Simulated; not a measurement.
**ThFe4P12: field gradients at two levels of theory**

Cell: a structure deposited in the COD, its atoms then relaxed with PBE in this cell.

Space group Im-3 (No. 204); a = 7.7999 Å.

| site | Wyckoff | site symmetry | x | y | z |
| --- | --- | --- | --- | --- | --- |
| Th | 2a | m-3. | 0.0000 | 0.0000 | 0.0000 |
| Fe | 8c | .-3. | 0.2500 | 0.2500 | 0.2500 |
| P | 24g | m.. | 0.0000 | 0.3512 | 0.1524 |

One atom of each set is listed; the run and its k-mesh use a cell of 17 atoms with edges of 6.75, 6.75, 6.75 Å.

First run. Computed with an electronic-structure code: DFT, PBE, plane waves and PAW, scalar-relativistic, collinear spin, 420 eV cutoff, Γ-centred 6×6×6 k-points, Fermi–Dirac smearing 0.05 eV. Start moments as typed (μB): 3 on each Fe, none on the rest.

```tsv
site	V_zz (10²¹ V/m²)	η
Fe	0.85	0.00
P	-5.67	0.48
```

Second run. The same atoms and settings, except that the functional is r2SCAN and the cutoff is 500 eV.

Problem. What does the second run give?

Solution. 

```csv
site,V_zz,η,change of V_zz
Fe,0.93,0.00,+0.08
P,-6.10,0.49,-0.43
```

The largest change of V_zz is on P, from -5.67 to -6.10. In per cent, |V_zz| changes by +9 on Fe, +8 on P (all sites that start above 0.5). Sites without a gradient aren't listed. Isomer shifts (Fe against α-Fe, from the density at the nucleus and a line fitted to measured compounds for each functional; the lines scatter by about 0.1 mm/s, so smaller changes between functionals mean little): Fe -0.01 → -0.02 mm/s.

With these PAW files V_zz is typically within 2 to 3 % of all-electron values, but misses above 10 % occur on Fe. The start moments die out, and the run ends without spin.
For the first run: With a gap of 0.6 eV on this mesh, small gradients can still move by 0.1 × 10²¹ V/m² or more as the k-mesh gets denser.
For the second run: The program didn't check the stability of this electronic state in full, so a lower one may lie near. With a gap of 0.8 eV on this mesh, small gradients can still move by 0.1 × 10²¹ V/m² or more as the k-mesh gets denser.

Run times: of two timed runs behind this (inputs of 17 atoms), the shorter took 3.3 min of wall time and the longer 4.7 min, on one thread of Arm Neoverse V2. Launch command: `dft run input.yaml --threads 1 --pin off --max-ram 3072MiB --backend cpu --events-out ev --progress --plain --runs-dir out`. The hosts were shared with other jobs. The program was a development build.
